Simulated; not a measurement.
**ScGa$_{3}$: computed properties**

Computed with DFT r2SCAN, scalar-relativistic, plane waves, PAW.

Settings: cutoff 500 eV, Γ-centred mesh 10×10×10 on the computed 4-atom cell, Gaussian smearing of 0.10 eV; no spin polarisation.

The structure is relaxed at this level of theory with its symmetry kept. Whether it is the stable form of this composition wasn't checked.

Space group Pm-3m (No. 221). a = 4.075 Å, b = 4.075 Å, c = 4.075 Å, α = 90.00°, β = 90.00°, γ = 90.00°
| atom | site | symmetry | x | y | z |
| --- | --- | --- | --- | --- | --- |
| Sc | 1a | m-3m | 0.0000 | 0.0000 | 0.0000 |
| Ga | 3c | 4/mm.m | 0.0000 | 0.5000 | 0.5000 |

**Question.** Density of states at the Fermi level?

**Answer.** 1.84 states/eV per cell.

**Question.** Löwdin character within 0.5 eV of the Fermi level?

**Answer.** Ga 4p 43 %, Sc 3d 35 %, Ga 4s 18 %.

**Question.** Bulk modulus?

**Answer.** 84 GPa.

**Question.** Its pressure derivative?

**Answer.** 3.9.

**Question.** Bader charges (e)?

**Answer.** Sc (1 in the cell) 1.40, Ga (3 in the cell) -0.47.

Cost: 9 runs of about 7.2 core-minutes in all, on Intel Xeon Processor @ 2.50GHz (Skylake/Cascade Lake) (shared hosts).